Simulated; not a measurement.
## Ta₃Ru (Cmmm), generalised stacking fault

Theory: DFT r2SCAN, scalar-relativistic, plane waves, PAW. Settings: plane waves to 500 eV, k-mesh 17×17×3 (Γ-centred), Gaussian smearing 0.15 eV. Spin–orbit coupling is left out, which can shift energies with elements as heavy as these. No spin polarisation. Energies are free energies at this smearing, counted from the undisturbed cell; pressure is positive in compression.

Reference structure (relaxed at this level; it needn't be the usual structure):

```
CELL_PARAMETERS angstrom
-1.65480 2.33546 0.00000
-1.65480 -2.33546 0.00000
0.00000 0.00000 17.48079
ATOMIC_POSITIONS crystal
Ta 0.50000 0.50000 0.19827
Ta 0.50000 0.50000 0.69827
Ta 0.00000 0.00000 0.06610
Ta 0.00000 0.00000 0.56610
Ta 0.50000 0.50000 0.93393
Ta 0.50000 0.50000 0.43393
Ru 0.00000 0.00000 0.81610
Ru 0.00000 0.00000 0.31610
```

The cut lies on the cell's a–b face, a (0 0 1) plane (indices in the standard cell, whose axes needn't be the Cartesian ones shown) of area 7.73 Å², between layers 2.31 Å apart. Vector c is tilted by f times 1·a + 1·b (length 3.310 Å) with the atoms' Cartesian places fixed: one unrelaxed fault a cell. The cell is metallic on the mesh throughout.

Over the sampled range (0.0000 to 0.4000), is the undisturbed cell the lowest point?

Yes, every other sampled point lies higher.

The scan:

| f | γ (mJ/m²) |
| --- | --- |
| 0.0000 | 0 |
| 0.1000 | 367 |
| 0.2000 | 1317 |
| 0.4000 | 3744 |

Cost: 4 runs of about 35 core-minutes in all, on Intel Xeon Processor @ 2.50GHz (Skylake/Cascade Lake) (shared hosts).